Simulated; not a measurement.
CrAgO2: the effect of functional

CrAgO2:

```
Ag Cr O
1.0
     1.52177    0.87860    6.29101
    -1.52177    0.87860    6.29101
     0.00000   -1.75719    6.29101
Ag Cr O
1 1 2
Direct
  0.00000 0.00000 0.00000
  0.50000 0.50000 0.50000
  0.88810 0.88810 0.88810
  0.11190 0.11190 0.11190
```

The cell isn't the ideal one: volume scaled by 1.06.

Alike in all runs:

* Program: an electronic-structure code
* Task: single point
* Potentials or basis: built-in PAW
* k mesh: 10 × 10 × 10
* Occupations: fermi-dirac, width 0.05 eV
* Spin: collinear spin, ferromagnetic start
* Starting moments: [0.0, 3.0, 0.0, 0.0] μB

| functional | cutoff | gap on the mesh (eV) | pressure (GPa) | largest force (eV/Å) |
| --- | --- | --- | --- | --- |
| LDA | 420 eV (not typed: the program's choice for these potentials) | ? | ? | ? |
| PBEsol | 420 eV (not typed: the program's choice for these potentials) | 0.49 | -11.7 | 0.86 |
| r2SCAN | 500 eV (not typed: the program's choice for these potentials) | 1.42 | -8.8 | 0.79 |

Q: What does the run with functional LDA give?

A: gap on the mesh 0.34 eV; pressure -17.5 GPa; largest force 0.96 eV/Å.

Caveats: a cell with one magnetic atom can't hold antiferromagnetic order, which such compounds often take; the PAW data sets come from PBE, with cores solved anew for the run's functional, which leaves a small shift of forces and pressure; the magnetic or orbital state may not be the lowest (some runs).

A k mesh can miss the band edges.

Wall time of the runs with 4 atoms in the input: PBEsol single point, 9.5 s; LDA single point, 11 s; r2SCAN single point, 21 s. They ran on 2 threads of AMD EPYC 7R43 (Zen 3). Launch command: `dft run input.yaml --threads 2 --pin off --max-ram 5632MiB --backend cpu --events-out ev --progress --plain --runs-dir out`. The times give a sense of scale, and aren't a controlled comparison. The hosts were shared, so the times are rough. The program was a development build.
